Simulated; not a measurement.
Input of a run:

input.yaml

```yaml
crystal:
  lattice:
    - [3.677, 0.0, 0.0]
    - [0.0, 3.897, 0.0]
    - [0.0, 0.0, 6.217]
  atoms:
    - { symbol: Ta, position: [0.0, 0.0, 0.0] }
    - { symbol: Ta, position: [0.5, 0.0, 0.5] }
    - { symbol: O, position: [0.0, 0.5, 0.0] }
    - { symbol: O, position: [0.5, 0.0, 0.0] }
    - { symbol: O, position: [0.5, 0.5, 0.5] }
    - { symbol: O, position: [0.0, 0.0, 0.681] }
    - { symbol: O, position: [0.0, 0.0, 0.319] }
hamiltonian:
  xc: r2scan
  pseudopotentials: { kind: paw_fr }
magnetization:
  noncollinear: true
  spin_orbit: true
kpoints:
  mp_grid: { grid: [7, 7, 5] }
  band_path:
    path:
      - [[0.0, 0.0, 0.0], [0.5, 0.0, 0.0], [0.5, 0.5, 0.0], [0.0, 0.5, 0.0], [0.0, 0.0, 0.0], [0.0, 0.0, 0.5], [0.5, 0.0, 0.5], [0.5, 0.5, 0.5], [0.0, 0.5, 0.5], [0.0, 0.0, 0.5]]
      - [[0.0, 0.5, 0.0], [0.0, 0.5, 0.5]]
      - [[0.5, 0.0, 0.5], [0.5, 0.0, 0.0]]
      - [[0.5, 0.5, 0.0], [0.5, 0.5, 0.5]]
    npoints: 10
scf:
  occupations: { method: fermi_dirac, width: 0.05 }
  n_extra_bands: 17
output:
  forces: true
  stress: true
  eigenvalues: true
  fatbands: false
```

Potentials or basis: built-in PAW.

Launch:

```sh
$ dft run input.yaml --threads 4 --pin off --max-ram 11264MiB --backend cpu --events-out ev --progress --plain --runs-dir out
```

Predict the band gap along the path.

0.37 eV, indirect (least direct gap 0.69 eV).

What does it give for the pressure?

2.5 GPa.

What does it give for the band gap on the k mesh?

0.51 eV, indirect (least direct gap 0.83 eV).

What does it give for the largest force?

0.777 eV/Å.

Stress tensor (GPa, compression positive):
```
 2.21  0.00  0.00
 0.00 -7.55  0.00
 0.00  0.00 12.95
```

Caveat: the k mesh misses the band edges, so the gap on the mesh is wider than the one along the path; the PAW data sets come from PBE, with cores solved anew for the run's functional, which leaves a small shift of forces and pressure. r2SCAN opens gaps a little over a GGA but as a rule still falls short of measured ones.

Cost: the r2SCAN band structure with spin-orbit coupling behind this (7 atoms in its input) took 93 s (wall time) on 4 threads of Arm Neoverse V2, with a peak memory of 1.5 GiB. The host was shared with other jobs. The program was a development build.
